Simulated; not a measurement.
# AgI: the cell at several levels of theory

The task here is to estimate one member of a computed series from the others.

The runs shown are made with an electronic-structure code. PAW datasets, plane waves, zero pressure. Spin-unpolarised throughout; all numbers are computed.

### The structure to begin with

It is cubic, Fm-3m (No. 225); a = 6.169 Å in the conventional setting, 29.35 Å³ an atom. Near Ag stand 6 I at 3.08 Å; near I stand 6 Ag at 3.08 Å.

Coordinates:

```cif
data_structure
_symmetry_space_group_name_H-M 'P 1'
_symmetry_Int_Tables_number 1
_cell_length_a 4.3621
_cell_length_b 4.3621
_cell_length_c 4.3621
_cell_angle_alpha 60.000
_cell_angle_beta 60.000
_cell_angle_gamma 60.000
_cell_volume 58.69
loop_
_atom_site_label
_atom_site_type_symbol
_atom_site_fract_x
_atom_site_fract_y
_atom_site_fract_z
_atom_site_occupancy
Ag1 Ag 0.00000 0.00000 0.00000 1
I1 I 0.50000 0.50000 0.50000 1
```

The first run:

The input, input.yaml:

```yaml
crystal:
  lattice:
    - [0.0, 3.0845, 3.0845]
    - [3.0845, 0.0, 3.0845]
    - [3.0845, 3.0845, 0.0]
  atoms:
    - { symbol: Ag, position: [0.0, 0.0, 0.0] }
    - { symbol: I, position: [0.5, 0.5, 0.5] }
kpoints:
  mp_grid: { grid: [6, 6, 6] }
hamiltonian:
  xc: pbe
scf:
  occupations: { method: fermi_dirac, width: 0.02 }
relax:
  f_tol: 0.005
  cell: {}
```

Started as:

```
dft run input.yaml --threads 2 --pin off --max-ram 2211MiB --backend cpu --events-out ev --progress --plain --runs-dir out
```

Steps of the session up to this table: Relaxing with PBE; Relaxing with r2SCAN; Relaxation with PBEsol; LDA: cell and atoms; HSE06: cell and atoms.

One of the session's tables, all rows but one given; the rest of the session is left out.

```
 level  a (Å)  volume (Å³/atom)
   PBE  6.160            29.221
r2SCAN  6.125            28.724
PBEsol  5.987            26.831
   LDA      ?                 ?
 HSE06  6.172            29.382
```

Q: Estimate the row for LDA from the others.

The run gave: a (Å): 5.902; volume (Å³/atom): 25.702. In the column «a (Å)» it is the lowest.

The volume runs from LDA (least) to HSE06 (most), a spread of 14.3 %, or 4.6 % in length if all axes shared it alike. LDA's volume lies 12.0 % below PBE's. The meshes differ: PBE 6×6×6, r2SCAN 6×6×6, PBEsol 6×6×6, LDA 6×6×6, HSE06 4×4×4.

Wall time of the runs with 2 atoms in the input: PBE relaxation, 3.3 s; LDA relaxation, 5.2 s; PBEsol relaxation, 6.3 s; r2SCAN relaxation, 9.3 s; HSE06 relaxation, 53 s. They ran on 2 threads of Arm Neoverse N1. Each time covers all that its run computed. The hosts were shared with other jobs. The program was a development build.
